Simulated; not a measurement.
**Pressure coefficients of GdMg**

```cif
data_structure
_symmetry_space_group_name_H-M 'P 1'
_symmetry_Int_Tables_number 1
_cell_length_a 3.8240
_cell_length_b 3.8240
_cell_length_c 3.8240
_cell_angle_alpha 90.000
_cell_angle_beta 90.000
_cell_angle_gamma 90.000
_cell_volume 55.92
loop_
_atom_site_label
_atom_site_type_symbol
_atom_site_fract_x
_atom_site_fract_y
_atom_site_fract_z
_atom_site_occupancy
Gd1 Gd 0.00000 0.00000 0.00000 1
Mg1 Mg 0.50000 0.50000 0.50000 1
```

The runs use the primitive cell with vectors (3.824, 0.000, 0.000), (0.000, 3.824, 0.000), (0.000, 0.000, 3.824) Å, to which the k mesh refers.

The cell is COD entry 1522527, as deposited and not checked against the literature; nothing was relaxed.

Where the f shell is localised, expect the real compound to differ from this run without U.

Other magnetic orders may lie lower; this is the state that the run reached.

Spin–orbit coupling is left out, though it moves levels of the heavy atoms by tenths of an eV or more.

All numbers below come from DFT, PBE, all-electron LAPW, scalar-relativistic.

Settings: a Γ-centred 11×11×11 k mesh, Fermi–Dirac smearing of 0.05 eV, basis error target 0.25 meV/atom, spin-polarised from start moments Gd1 7 μB.

The cell is scaled evenly with fractional coordinates held.

```
V/V(cell)  P (GPa)  cell moment (μB)
   0.9405     2.98             7.581
   0.9800     1.15             7.580
   1.0000     0.35             7.578
   1.0200    -0.39             7.574
```

Problem. From the rows at 0.9800 and 1.0200, what is the bulk modulus at the cell's volume?

Solution. B = −ΔP/Δln V = −[(-0.39) − (1.15)]/0.04001 = 38.5 GPa.

Problem. How does the moment scale with volume?

Solution. dln M/dln V = ln(7.574/7.580)/0.04001 = -0.02: the moment hardly moves, as with a saturated or integer moment.

Problem. Predict the row at V/V(cell) = 1.0600. How far is a linear estimate of P off?

Solution. P = -1.66 GPa, moment 7.563 μB. The linear estimate P(cell) − B ln(V/V(cell)) = -1.89 GPa misses by 0.23 GPa, since the modulus falls on expansion.

Time and hardware: 5 timed runs behind this (inputs of 2 atoms) took 47 to 76 s of wall time each (median 55 s), on one thread (processor not recorded). Launch command: `dft run input.yaml --threads 1 --pin off --max-ram 3072MiB --backend cpu --events-out ev --progress --plain --runs-dir out`. The program was a development build.
